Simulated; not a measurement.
Ideal shear of a crystal plane in SiO2

These are results of DFT LDA, scalar-relativistic, plane waves, PAW, not measurements. Cutoff 420 eV, Γ-centred 5×5×2 k-points, Gaussian smearing of 0.05 eV. No spin polarisation. Energies are free energies at this smearing, counted from the undisturbed cell; pressure is positive in compression.

Reference structure (relaxed at this level; this form isn't the usual structure):

```
Si O
1.0
    -5.03870    0.00000    0.00000
    -2.51935   -4.36364    0.00000
     0.00000    0.00000   11.04971
Si O
6 12
Direct
  0.50000 0.50000 0.79167
  0.50000 0.50000 0.29167
  0.00000 0.50000 0.95833
  0.00000 0.50000 0.45833
  0.50000 0.00000 0.62500
  0.50000 0.00000 0.12500
  0.20780 0.20780 0.04167
  0.20780 0.20780 0.54167
  0.79220 0.41561 0.87500
  0.79220 0.41561 0.37500
  0.41561 0.79220 0.70833
  0.41561 0.79220 0.20833
  0.79220 0.79220 0.04167
  0.79220 0.79220 0.54167
  0.20780 0.58439 0.87500
  0.20780 0.58439 0.37500
  0.58439 0.20780 0.70833
  0.58439 0.20780 0.20833
```

The cut lies on the cell's a–b face, a (0 0 1) plane (indices in the standard cell, whose axes needn't be the Cartesian ones shown) of area 21.99 Å², between layers 0.92 Å apart. Vector c is tilted by f times 1·a + 0·b (length 5.039 Å) with the atoms' Cartesian places fixed: one unrelaxed fault a cell. The traction is dγ/du, the slope of γ against the slip u in Å. Some rows repeat others by symmetry and weren't run.

```csv
f,γ (mJ/m²),traction (GPa)
0.0000,0,0.0
0.1000,856,32.6
0.2000,3054,50.9
0.3000,5487,40.6
0.4000,6894,16.1
0.5000,7275,0.0
0.6000,6894,-16.1
0.7000,5487,-40.6
0.8000,3054,-50.9
0.9000,856,-32.6
```

Question: Read off the first barrier and the stress needed to climb it, and compare with Frenkel's sinusoid.

Answer: The first sampled maximum lies at f = 0.500, a slip of 2.52 Å, with γ ≈ 7275 mJ/m², which stands in for the unstable fault energy γ_us, and the steepest sampled slope before it is 50.9 GPa. A sinusoid γ = γ_us sin²(πu/λ) with its maximum there has λ = 5.04 Å and a largest slope πγ_us/λ = 45.4 GPa (1 mJ/m² per Å = 0.01 GPa).

Question: Is there a metastable fault on this line?

Answer: Apart from points where γ returns to about zero, no local minimum shows among the samples, so at this sampling the line offers no fault for a dislocation to split on; a fault can still lie off the line.

The cut is rigid; relaxing the faces lowers these energies and usually the stresses.

The gap closes along the scan, which can put kinks into the curve.

Cost: 6 runs of about 1.3 core-minutes in all, on AMD EPYC 9R45 (Zen 5) (shared hosts).